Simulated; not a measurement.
Space group P4/mmm (No. 123). a = 3.056 Å, b = 3.056 Å, c = 3.423 Å, α = 90.00°, β = 90.00°, γ = 90.00°
```tsv
atom	site	symmetry	x	y	z
Ta	1d	4/mmm	0.5000	0.5000	0.5000
Ru	1a	4/mmm	0.0000	0.0000	0.0000
```

Equation of state of this TaRu structure (not necessarily the ground state), with shape and atoms relaxed at each volume where symmetry leaves them free. It has no gap at any of these volumes. Method: DFT PBE, scalar-relativistic, plane waves, PAW.

Plane waves to 420 eV, a k mesh through Γ of 14×14×12 on the computed 2-atom cell and Gaussian smearing (0.10 eV); no spin polarisation.

```tsv
V (Å³/atom)	E − E(largest V) (meV/atom)	P (GPa)
14.067	120.44	42.58
14.547	13.49	29.23
15.026	-56.48	17.88
15.506	-95.00	8.22
15.986	-106.82	0.00
16.465	-95.90	-7.01
16.945	-65.61	-12.98
17.584	0.00	-19.57
```

**Question.** Fit a third-order Birch–Murnaghan equation to E(V).

**Answer.** V0 = 15.98 Å³/atom, B0 = 253 GPa, B0' = 4.3.

Spin-orbit coupling is left out, which matters for the bands of heavy elements.

Wall-clock times with 2 atoms in the input, where recorded: PBE fixed-volume relaxation (7 runs), 18 to 43 s each; PBE cell relaxation, 65 s. They ran on one thread of Arm Neoverse V1. Each time covers all that its run computed. The hosts were shared, so the times are rough. The program was a development build.
